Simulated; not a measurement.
The system is YSi.

```
Y Si
1.0
     2.14330   -5.28377    0.00000
     2.14330    5.28377    0.00000
     0.00000    0.00000    3.83365
Y Si
2 2
Direct
  0.85937 0.14063 0.25000
  0.14063 0.85937 0.75000
  0.57552 0.42448 0.25000
  0.42448 0.57552 0.75000
```

The cell is a database's computed one.

A run of the program on this cell left the log below. Logs are shortened: lines on timing, memory, paths and dates and some standing lists are left out, and cuts for length are marked.

```text
Warning: RAYON_NUM_THREADS=2 ignored (pool sized by the plan → 2); use --threads N
Engine: dft, x86_64-unknown-linux-gnu
Pseudopotentials: kind: paw
Pseudopotential: Y, paw, valence charge 11, recommended cutoff 420 eV (normal), Y.paw
Pseudopotential: Si, paw, valence charge 4, recommended cutoff 420 eV (normal), Si.paw
Functional definition: PBE
  parameter kappa = 0.804
  parameter beta = 0.06672455060314922
  exchange = pbe_x(kappa = kappa, mu = beta*pi^2/3)
  correlation = pbe_c(beta = beta)
Crystal: 4 atoms, lattice volume = 86.830 Å³
Basis set: ecut = 420 eV, 1711 PW (Γ), exchange–correlation on 80×80×54 points (8 copies of the dense FFT grid, shifted against one another)
Bands: 19, of which v1, the nominal top of the filled ones, is band 15 counted from 1 (14 counted from 0)
Symmetry: 8 space group operations
Space group: Cmcm (ITA 63), of the structure as read, at distance tolerance 4.4e-5 Å
k-points: 64 of 343
Non-local potential: Y, projectors of the file, l = 0: 3, l = 1: 2, l = 2: 2, l = 3: 1
Non-local potential: Si, projectors of the file, l = 0: 2, l = 1: 2, l = 2: 2
PAW form: soft (Blöchl's): semilocal exchange-correlation on the pseudo side does not see the compensation charge
PAW one-centre angular grid: Y, 590 points (default); XC on 64 Gauss nodes
PAW one-centre angular grid: Si, 110 points (default); XC on 64 Gauss nodes
Initial density: superposition of atomic densities (neutral atoms: chi_scale 0, normalization atom), corrected by the library's trained network
Initial wavefunctions: pseudopotential atomic-orbital guess
Functional: x = pbe(κ = 0.804, μ = 0.2195149727645171), c = pbe(β = 0.06672455060314922)
SCF iter   1: F=—  HF=-8972.391441 eV  |F-HF|=—  |Δ(HF+E_count)|=         —  Δρ=1.88e-3  dr2=3.16e-3  ethr=1.77e-3  ⟨swp⟩=6.1  Hψ=6463  notcnv=0
preconditioner: auto → Kerker (q_TF=auto, 2.285 Å⁻¹)  [metal: Δε(μ)=0.002 eV  Ē_g=5.570 eV  σ=0.024 eV  W_gap=0.05  n_scr=20 (ndim 8)  ℏωp=14.9 eV  f_vac=0.000  D(μ)=2.87/eV (n_scr^D=26)]
SCF iter   2: F=—  HF=-8972.390544 eV  |F-HF|=—  |Δ(HF+E_count)|=   8.97e-4  Δρ=1.13e-3  dr2=1.10e-3  ethr=1.05e-5  ⟨swp⟩=2.0  Hψ=2397  notcnv=0  defer=1
SCF iter   3: F=—  HF=-8972.390707 eV  |F-HF|=—  |Δ(HF+E_count)|=   1.62e-4  Δρ=2.08e-4  dr2=8.03e-5  ethr=3.66e-6  ⟨swp⟩=2.6  Hψ=1799  notcnv=0  defer=1
SCF iter   4: F=—  HF=-8972.390701 eV  |F-HF|=—  |Δ(HF+E_count)|=   5.83e-6  Δρ=8.41e-5  dr2=1.13e-5  ethr=2.68e-7  ⟨swp⟩=2.7  Hψ=1892  notcnv=0  defer=1
SCF iter   5: F=—  HF=-8972.390699 eV  |F-HF|=—  |Δ(HF+E_count)|=   1.58e-6  Δρ=1.31e-5  dr2=2.56e-7  ethr=3.76e-8  ⟨swp⟩=2.3  Hψ=1687  notcnv=0  defer=1
SCF iter   6: F=-8972.390699 eV  HF=-8972.390699 eV  |F-HF|=1.12e-9  |Δ(HF+E_count)|=   1.72e-8  Δρ=2.18e-6  dr2=3.03e-9  ethr=3.33e-10  ⟨swp⟩=9.5  Hψ=8104  notcnv=0
SCF 1 converged in 6 iterations: F = -8972.390699 eV  dr2 = 3.03e-9
  greatest PAW one-centre occupation: 0.993 electrons in one spin orbital (limit 2), on the Y atom at site 1 (counted from 0), in its partial waves of l = 0
SCF converged after 6 iterations
Free energy (F): -8972.390699 eV
Harris-Foulkes:  -8972.390699 eV  (|F-HF|=1.12e-9)
Internal energy: -8972.389903 eV  (E = F + TS)
E sigma→0 (E₀):  -8972.390301 eV
Entropy (-TS):   -0.000796 eV (-0.199 meV/atom)
Fermi energy:    10.527440 eV
--- Per-component energies (eV) ---
  E_band       = -174.209862
  E_kinetic    = 694.407005
  E_local      = -1188.306127  (includes V_loc(G=0)·N_el)
  E_nonlocal   = 150.519949
  E_hartree    = 387.887753
  E_xc         = -459.827787
  E_vxc        = -495.466459  (∫ρ·V_xc dr)
  E_paw        = -6676.050122  (= ΣΔE_a)
  E_vpaw       = -111.140016  (= ΣTr[D̂ρ^β])
  E_aug_tail   = 0.000018  (compensation charges beyond the density's cutoff)
  E_ewald      = -1881.020594
  E_smearing   = -0.000796  (= −TS)
  E_closure    = 0.000000  (closes the sum)
  Σ components = -8972.390699   (vs F -8972.390699, Δ=0.00e0)
--- Forces (eV/Å), atoms counted from 1 ---
  atom   1  Y      0.00000000    -0.06118296     0.00000000
  atom   2  Y      0.00000000     0.06118296     0.00000000
  atom   3  Si     0.00000000    -0.06420338     0.00000000
  atom   4  Si     0.00000000     0.06420338     0.00000000
  max |Σ_I F_I| component: 0.00e0 eV/Å
--- Stress (GPa, compression-positive) ---
       -0.056556       0.000000       0.000000
        0.000000      -0.311834       0.000000
        0.000000       0.000000       0.390322
  P = ⅓ Tr σ = 0.0073 GPa (0.073 kbar)
--- Band table (eV; the first three rows and the last of 64) ---
  k-point 0: bands = ["-31.7661", "-31.7068", "-12.0234", "-11.8329", "-11.7698", "-11.7563", "-11.6195", "-11.5962", "0.0890", "4.5034", "7.6724", "8.1217", "8.8237", "9.2285", "10.6993", "11.2342", "12.2515", "13.0672", "13.0732"]
  k-point 1: bands = ["-31.7613", "-31.7079", "-12.0006", "-11.8248", "-11.7967", "-11.7558", "-11.6415", "-11.6363", "0.3044", "4.5621", "7.4870", "7.8502", "8.1033", "10.2678", "10.4296", "10.5222", "11.9414", "12.7753", "13.0664"]
  k-point 2: bands = ["-31.7489", "-31.7119", "-11.9381", "-11.8517", "-11.8046", "-11.7566", "-11.7461", "-11.6852", "0.9280", "4.2679", "6.6008", "8.0951", "8.2568", "9.3722", "9.6721", "10.4782", "12.2536", "12.6230", "13.2286"]
  k-point 63: bands = ["-31.7284", "-31.7254", "-12.0270", "-12.0075", "-11.7930", "-11.7537", "-11.6597", "-11.6401", "2.1522", "3.3493", "6.1495", "7.2518", "8.6479", "9.0139", "10.0960", "10.6598", "11.7586", "12.4002", "12.5533"]
```

Task: What input gives this log?

Result: Single point with PBE, no spin polarisation. The files as run (others can give the same):

input.yaml
```yaml
crystal:
  lattice:
    - [2.1432990152, -5.2837738283, 0.0]
    - [2.1432990152, 5.2837738283, 0.0]
    - [0.0, 0.0, 3.83365494]
  atoms:
    - { symbol: "Y", position: [0.85937218, 0.14062782, 0.25] }
    - { symbol: "Y", position: [0.14062782, 0.85937218, 0.75] }
    - { symbol: Si, position: [0.57552388, 0.42447612, 0.25] }
    - { symbol: Si, position: [0.42447612, 0.57552388, 0.75] }
hamiltonian:
  xc: pbe
  pseudopotentials: { kind: paw }
kpoints:
  mp_grid: { grid: [7, 7, 7] }
scf:
  occupations: { method: gaussian, width: 0.024 }
output:
  forces: true
  stress: true
  eigenvalues: true
  write_density: true
  write_potential: true
  elf: true
  volumetric_format: npy
```

Potentials or basis: built-in PAW.
Run with:
```sh
$ dft run input.yaml --threads 2 --pin off --max-ram 5632MiB --backend cpu --events-out ev --progress --plain --runs-dir out
```

Run time: the PBE single point behind this (4 atoms in its input) took 3.9 s of wall time on 2 threads of Intel Xeon Platinum 8259CL (Skylake/Cascade Lake), with a peak memory of 0.46 GiB. The host was shared, so the time is rough. The program was a development build.
